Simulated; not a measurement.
InTe:

```xyz
2
Lattice="3.8824 0.0000 0.0000 0.0000 3.8824 0.0000 0.0000 0.0000 3.8824" Properties=species:S:1:pos:R:3 pbc="T T T"
Te    1.9412    1.9412    1.9412
In    0.0000    0.0000    0.0000
```

The cell comes from a database or a generator and needn't be the stable form of this composition.

- Program: an electronic-structure code
- Task: relaxation of cell and atoms
- Functional: HSE06
- Potentials or basis: built-in PAW
- Cutoff: 420 eV (not typed: the program's choice for these potentials)
- k mesh: 4 × 4 × 4
- Occupations: fermi-dirac, width 0.05 eV
- Spin: no spin polarisation

At the start: volume 29.26 Å³/atom.

Task: Where does the relaxation end?

Result: It ends after 4 steps and the volume is 28.40 Å³/atom (-2.9 %); space group Pm-3m (No. 221, to 0.05 Å).

Step by step:
```csv
step,energy change (eV),largest force (eV/Å),volume (Å³)
1,0.0000,0.0000,58.52
2,-0.0039,0.0000,57.43
3,-0.0046,0.0000,56.80
4,-0.0042,0.0000,56.80
```

Final structure:
```
Te In
1.0
     3.84393    0.00000    0.00000
     0.00000    3.84393    0.00000
     0.00000    0.00000    3.84393
Te In
1 1
Direct
  0.50000 0.50000 0.50000
  0.00000 0.00000 0.00000
```

Caveat: the k mesh is coarse (spacing up to 0.40 Å⁻¹), so the values aren't converged, least of all with exact exchange; the plane-wave basis is chosen anew once the cell has moved, so the energies of steps on either side of that aren't comparable; the PAW data sets come from PBE, with cores solved anew for the run's functional, which leaves a small shift of forces and pressure.

The HSE06 cell relaxation behind this (2 atoms in its input) took 65 s on one NVIDIA H100 GPU, with 2 threads of AMD EPYC 7R13 (Zen 3). The host was shared with other jobs. The program was a development build.
